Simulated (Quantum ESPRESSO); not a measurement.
CrAgO2:

```xyz
4
Lattice="1.4925 0.8617 6.1700 -1.4925 0.8617 6.1700 0.0000 -1.7234 6.1700" Properties=species:S:1:pos:R:3 pbc="T T T"
Ag    0.0000    0.0000    0.0000
Cr    0.0000    0.0000    9.2550
O     0.0000    0.0000   16.4387
O     0.0000    0.0000    2.0713
```

| Item | Value |
| --- | --- |
| Program | Quantum ESPRESSO 7.5 |
| Task | Hubbard U by linear response |
| Functional | LDA |
| Potentials or basis | JTH 2.0 LDA |
| Cutoff | 490 eV |
| Density cutoff | 2939 eV |
| k mesh | 6 × 6 × 6 |
| Occupations | fermi-dirac, width 0.05 eV |
| Spin | collinear spin, ferromagnetic start |
| Starting moments | [0.0, 3.0, 0.0, 0.0] μB |
| Hubbard terms | Ag d U = 0.0001 eV, Cr d U = 0.0001 eV |
| Start of the occupations | default |
| Hubbard projectors | ortho-atomic |
| Form of the LDA correlation | PW92 |
| Mixing beta | 0.3 |
| Most SCF iterations | 120 |
| SCF threshold | 8e-10 Ry |
| q mesh | 1 × 1 × 1 |

The first run showed a gap, so the response started from a second, tighter run with fixed occupations.

Q: What Hubbard parameters does linear response give?

A: U = 6.99 eV on Ag 4d; U = 4.60 eV on Cr 3d. The values belong to these projectors, potentials and this ground state, and don't carry over to other codes.

Hubbard U from linear response:
| site | manifold | U (eV) |
| --- | --- | --- |
| 1 | Ag-4d | 6.99 |
| 2 | Cr-3d | 4.60 |
On the first site the bare response is -0.091 and the screened one -0.055 eV⁻¹.

Eigenvalues of the final occupation matrices:
```
   site  spin  trace               eigenvalues
Ag 1 4d     1   4.65  0.84 0.95 0.95 0.96 0.96
Ag 1 4d     2   4.64  0.83 0.95 0.95 0.96 0.96
Cr 2 3d     1   3.60  0.37 0.37 0.95 0.96 0.96
Cr 2 3d     2   0.84  0.10 0.11 0.11 0.26 0.26
```

Caveat: the computed U isn't converged in cell size; on PAW files with symmetry the computed U can be off by some tenths of an eV for atoms off the origin; a cell with one magnetic atom can't hold antiferromagnetic order, which such compounds often take.

Run time: the Quantum ESPRESSO run behind this (4 atoms in its input) took 32 min (wall time) on one thread of Arm Neoverse V1. The host was shared with other jobs.
